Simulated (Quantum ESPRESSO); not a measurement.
CaZn:

```
Zn Ca
1.0
     0.00000    3.08872    3.08872
     3.08872    0.00000    3.08872
     3.08872    3.08872    0.00000
Zn Ca
1 1
Direct
  0.50000 0.50000 0.50000
  0.00000 0.00000 0.00000
```

The cell comes from a database or a generator and needn't be the stable form of this composition.

* Program: Quantum ESPRESSO 7.5
* Task: single point
* Functional: PBE
* Potentials or basis: SSSP 1.3 efficiency PBE
* Cutoff: 748 eV
* Density cutoff: 5987 eV
* k mesh: 8 × 8 × 8
* Occupations: fermi-dirac, width 0.05 eV
* Spin: no spin polarisation

On this cell: pressure -0.3 GPa; largest force zero by symmetry; band gap on the k mesh none (metal or under the smearing width).

The same run follows on a disturbed copy (atoms moved at random, drawn with an rms of 0.05 Å):

```
Zn Ca
1.0
     0.00000    3.08872    3.08872
     3.08872    0.00000    3.08872
     3.08872    3.08872    0.00000
Zn Ca
1 1
Direct
  0.49681 0.50756 0.50286
  0.00081 0.99072 0.00440
```

Task: What does the disturbed cell give?

Result: The energy (extrapolated to zero smearing) moves by +2.3 meV/atom; pressure -0.2 GPa; largest force 0.145 eV/Å; band gap on the k mesh none (metal or under the smearing width).

Forces in eV/Å, atoms in the order of the input:
```
Zn  -0.107  0.038 -0.090
Ca   0.107 -0.038  0.090
```

Run times: of two timed runs behind this (PBE single point; inputs of 2 atoms), the shorter took 35 s of wall time and the longer 2.4 min, on one thread of AMD EPYC 7R13 (Zen 3). Launch command of the longer: `OMP_NUM_THREADS=1 pw.x -in pw.in > pw.out`. The hosts were shared, so the times are rough.
